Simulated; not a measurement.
Theory: DFT PBE, scalar-relativistic, plane waves, PAW.

Levels along Γ–T–H2 | H0–L–Γ–S0 | S2–F–Γ, in eV from the Fermi level, sorted by energy at each point. Points in fractions of the primitive reciprocal vectors: Γ (0.000 0.000 0.000), T (0.500 0.500 0.500), H2 (0.817 0.183 0.500), H0 (0.500 -0.183 0.183), L (0.500 0.000 0.000), S0 (0.341 -0.341 0.000), S2 (0.659 0.000 0.341), F (0.500 0.000 0.500).
```csv
point,"k (1/Å, with 2π)",band 14,band 15,band 16,band 17,band 18,band 19,band 20
Γ,0.000,-4.25,-3.64,-3.64,0.22,0.22,0.64,1.98
-,0.081,-4.30,-3.64,-3.64,0.22,0.22,0.66,2.02
-,0.162,-4.45,-3.65,-3.65,0.22,0.22,0.70,2.17
-,0.243,-4.66,-3.66,-3.66,0.22,0.22,0.74,2.41
-,0.324,-4.91,-3.67,-3.67,0.23,0.23,0.78,2.73
-,0.405,-5.16,-3.69,-3.69,0.23,0.23,0.80,2.97
-,0.486,-5.35,-3.69,-3.69,0.23,0.23,0.81,2.98
T,0.567,-5.42,-3.70,-3.70,0.23,0.23,0.81,2.98
-,0.757,-4.96,-3.98,-3.79,0.21,0.32,0.84,2.58
-,0.948,-4.60,-4.50,-4.07,0.18,0.41,0.99,2.19
-,1.138,-5.09,-4.50,-4.25,0.18,0.39,1.26,2.15
-,1.328,-5.22,-4.97,-4.26,0.24,0.33,1.52,2.47
-,1.518,-5.37,-5.32,-4.44,0.33,0.41,1.61,2.89
-,1.709,-5.56,-5.32,-4.71,0.45,0.65,1.47,3.09
H2,1.899,-5.47,-5.32,-4.95,0.67,0.90,1.14,3.17
H0,1.899,-5.47,-5.32,-4.95,0.67,0.90,1.14,3.17
-,2.009,-5.37,-5.37,-5.04,0.75,0.97,1.04,3.11
-,2.118,-5.41,-5.33,-5.05,0.53,1.08,1.16,3.07
-,2.228,-5.38,-5.32,-4.98,0.24,1.25,1.27,3.06
-,2.338,-5.44,-5.04,-4.92,-0.04,1.36,1.40,3.11
-,2.447,-5.49,-4.91,-4.72,-0.29,1.44,1.52,3.16
-,2.557,-5.53,-4.91,-4.49,-0.47,1.50,1.59,3.13
L,2.667,-5.54,-4.92,-4.40,-0.54,1.52,1.62,3.12
-,2.842,-5.52,-4.85,-4.40,-0.50,1.47,1.57,2.98
-,3.018,-5.49,-4.58,-4.38,-0.38,1.31,1.43,2.66
-,3.193,-5.47,-4.30,-4.25,-0.21,1.09,1.22,2.39
-,3.368,-5.37,-4.13,-4.04,-0.03,0.82,0.98,2.30
-,3.543,-4.57,-4.03,-3.91,0.13,0.53,0.78,2.37
-,3.719,-4.16,-3.91,-3.72,0.21,0.31,0.67,2.18
Γ,3.894,-4.25,-3.64,-3.64,0.22,0.22,0.64,1.98
-,4.099,-4.13,-4.00,-3.75,0.22,0.32,0.68,2.26
-,4.304,-4.77,-4.09,-4.00,0.24,0.43,0.90,2.63
-,4.508,-5.23,-4.55,-4.08,0.33,0.42,1.28,2.64
-,4.713,-5.33,-5.03,-4.36,0.41,0.47,1.57,2.66
-,4.918,-5.55,-5.34,-4.71,0.48,0.65,1.57,2.80
-,5.123,-5.44,-5.37,-5.01,0.64,0.84,1.29,2.98
S0,5.328,-5.42,-5.36,-4.98,0.70,1.00,1.03,3.16
S2,5.328,-5.42,-5.36,-4.98,0.70,1.00,1.03,3.16
-,5.423,-5.49,-5.37,-4.87,0.47,1.10,1.11,3.13
-,5.518,-5.55,-5.39,-4.78,0.19,1.20,1.23,3.10
-,5.613,-5.50,-5.26,-4.71,-0.08,1.28,1.36,3.11
-,5.708,-5.53,-4.96,-4.68,-0.34,1.36,1.47,3.16
-,5.804,-5.57,-4.68,-4.67,-0.56,1.44,1.55,3.23
-,5.899,-5.55,-4.70,-4.48,-0.71,1.50,1.61,3.29
F,5.994,-5.54,-4.71,-4.41,-0.76,1.52,1.63,3.32
-,6.175,-5.52,-4.71,-4.41,-0.68,1.46,1.55,3.24
-,6.357,-5.48,-4.56,-4.40,-0.48,1.31,1.35,3.02
-,6.538,-5.46,-4.32,-4.30,-0.24,1.08,1.13,2.77
-,6.720,-5.38,-4.15,-4.10,-0.02,0.81,0.93,2.63
-,6.901,-4.60,-4.05,-3.92,0.14,0.53,0.77,2.67
-,7.082,-4.18,-3.90,-3.72,0.21,0.31,0.67,2.21
Γ,7.264,-4.25,-3.64,-3.64,0.22,0.22,0.64,1.98
```

The cell has space group R-3m, 4 atoms and 33 electrons in the valence of the PAW potentials, and holds 3 elements, among them Na; it is relaxed at this level.

Cutoff 420 eV, k mesh 18×18×18. No spin polarisation.

Question: Which material gives these bands?

Answer: NaTiO$_{2}$, conventional cell a = 2.992 Å, b = 2.992 Å, c = 16.623 Å, α = 90.00°, β = 90.00°, γ = 120.00°. Other compounds weren't ruled out.

It was relaxed from a Materials Project cell.

Of two of the runs behind this (inputs of 4 atoms), the shorter took 2.5 min of wall time and the longer 23 min, on one thread of Arm Neoverse N1. Of these: PBE cell relaxation, 23 min. Launch command: `dft run input.yaml --threads 1 --pin off --max-ram 2560MiB --backend cpu --events-out ev --progress --plain --runs-dir out`. The hosts were shared with other jobs. The program was a development build.
